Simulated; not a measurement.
CaC$_{2}$: what symmetry allows forces and stress to be

```
CELL_PARAMETERS angstrom
-1.93430 1.93430 3.20211
1.93430 -1.93430 3.20211
1.93430 1.93430 -3.20211
ATOMIC_POSITIONS crystal
Ca 0.00000 0.00000 0.00000
C 0.60952 0.59789 0.01163
C 0.40211 0.40211 0.00000
```

Computed with DFT PBE, scalar-relativistic, plane waves, PAW.

Settings: cutoff 420 eV, Γ-centred mesh 10×10×10 on the computed 3-atom cell, Gaussian smearing of 0.02 eV; no spin polarisation.

This distorted cell has space group Cm, with 2 operations.

Problem. Without a calculation: in which directions can each atom feel a force?

Solution. A force must be left unchanged by every operation that keeps its atom in place, so it lies in the space that those operations leave fixed. Atoms that the group maps onto each other feel forces of one size.
```
atom site symmetry operations at the site equivalent to atom allowed force (Cartesian)
 Ca1              m                       2                   1  in the plane normal to (1.00, 0.00, 0.00)
  C2              m                       2                   2  in the plane normal to (1.00, 0.00, 0.00)
  C3              m                       2                   3  in the plane normal to (1.00, 0.00, 0.00)
```

That leaves 6 independent force components of 9, tied by 2 conditions that the forces sum to zero, so 4 remain. A relaxation in this cell that keeps the symmetry moves the atoms in these directions alone.

Problem. And the stress tensor?

Solution. It must be invariant under the point group, which leaves 4 independent components: xz, xy vanish.

Problem. Do the computed values obey this?

Solution. Yes. Forces (eV/Å):
```
Ca1  0.000  0.061 -0.001
C2   0.000 -0.106  0.444
C3   0.000  0.044 -0.443
```

Stress (GPa, compression positive, xx yy zz yz xz xy): 0.66 0.64 1.43 0.45 0.00 0.00. The program imposes the same operations on density, forces and stress, so this confirms the analysis and is no independent test of the calculation.

The PBE single point behind this (3 atoms in its input) took 11 s of wall time on one thread (processor not recorded). The program was a development build.
